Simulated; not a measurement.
MnO: the effect of fixed moment

MnO:

```
Mn O
1.0
     0.00000    2.22391    2.22391
     2.22391    0.00000    2.22391
     2.22391    2.22391    0.00000
Mn O
1 1
Cartesian
  0.0000 0.0000 0.0000
  2.2239 2.2239 2.2239
```

The cell is a database's computed one.

Alike in all runs:

* Program: an electronic-structure code
* Task: single point
* Functional: PBE
* Potentials or basis: all-electron LAPW, scalar-relativistic
* Cutoff: 324 eV (chosen from the basis error)
* Basis error allowed: 0.001 eV/atom
* k mesh: 10 × 10 × 10
* Occupations: fermi-dirac, width 0.05 eV
* Spin: collinear spin, ferromagnetic start

**Question.** One run gave: energy over the lowest run 725.1 meV/atom; pressure -29.4 GPa. Which fixed moment did it use?
A. 3
B. 2
C. 4
D. 4.8
E. 1

**Answer.** B.

```tsv
fixed moment	starting moments	energy over the lowest run (meV/atom)	pressure (GPa)
1	[1.0, 0.0] μB	867.8	-24.4
2	[2.0, 0.0] μB	725.1	-29.4
3	[3.0, 0.0] μB	395.4	-23.4
4	[4.0, 0.0] μB	107.6	-12.8
4.8	[4.8, 0.0] μB	0.0	0.2
```

Caveats: the total moment is fixed, so each spin has its own Fermi level; the pressure on the cell as given is tens of GPa (some runs).

Cost: 5 timed runs behind this (PBE single point; inputs of 2 atoms) took 8.8 to 33 s of wall time each (median 14 s), on 2 threads of Arm Neoverse V1. Launch command: `dft run input.yaml --threads 2 --pin off --max-ram 6144MiB --backend cpu --events-out ev --progress --plain --runs-dir out`. The hosts were shared, and the program was a development build.
